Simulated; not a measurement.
Crystal: TiAu.

```
CELL_PARAMETERS angstrom
3.32226 0.00000 0.00000
0.00000 3.32226 0.00000
0.00000 0.00000 6.10292
ATOMIC_POSITIONS crystal
Au 0.50000 0.00000 0.63966
Au 0.00000 0.50000 0.36034
Ti 0.50000 0.00000 0.13550
Ti 0.00000 0.50000 0.86450
```

Measurements of this composition are mostly on another form, of space group No. 51.

- Program: an electronic-structure code
- Task: relaxation of cell and atoms
- Functional: PBEsol
- Dispersion: D4
- Potentials or basis: built-in PAW
- Cutoff: 420 eV (not typed: the program's choice for these potentials)
- k mesh: 8 × 8 × 5
- Occupations: fermi-dirac, width 0.05 eV
- Spin: no spin polarisation

At the start: volume 16.84 Å³/atom.

Question: Where does the relaxation end?

Answer: It ends after 5 steps and the volume is 16.21 Å³/atom (-3.8 %); space group P4/nmm (No. 129, to 0.05 Å).

The path:
| step | energy change (eV) | largest force (eV/Å) | volume (Å³) |
| --- | --- | --- | --- |
| 1 | 0.0000 | 0.0235 | 67.36 |
| 2 | -0.0502 | 0.0400 | 65.17 |
| 3 | -0.0514 | 0.0067 | 64.79 |
| 4 | -0.0514 | 0.0021 | 64.82 |
| 5 | -0.0509 | 0.0021 | 64.82 |

Final structure:
```
Au Ti
1.0
     3.29444    0.00000    0.00000
     0.00000    3.29444    0.00000
     0.00000    0.00000    5.97266
Au Ti
2 2
Direct
  0.50000 0.00000 0.63879
  0.00000 0.50000 0.36121
  0.50000 0.00000 0.13534
  0.00000 0.50000 0.86466
```

Caveat: the plane-wave basis is chosen anew once the cell has moved, so the energies of steps on either side of that aren't comparable; pairwise dispersion overbinds metals, which lowers pressure and volume; the PAW data sets come from PBE, with cores solved anew for the run's functional, which leaves a small shift of forces and pressure.

Timing: the PBEsol+D4 cell relaxation behind this (4 atoms in its input) took 12 s (wall time) on 2 threads of Intel Xeon 6975P-C (Granite Rapids), with a peak memory of 0.47 GiB. Command: `dft run input.yaml --threads 2 --pin off --max-ram 5632MiB --backend cpu --events-out ev --progress --plain --runs-dir out`. The host was shared, and the program was a development build.
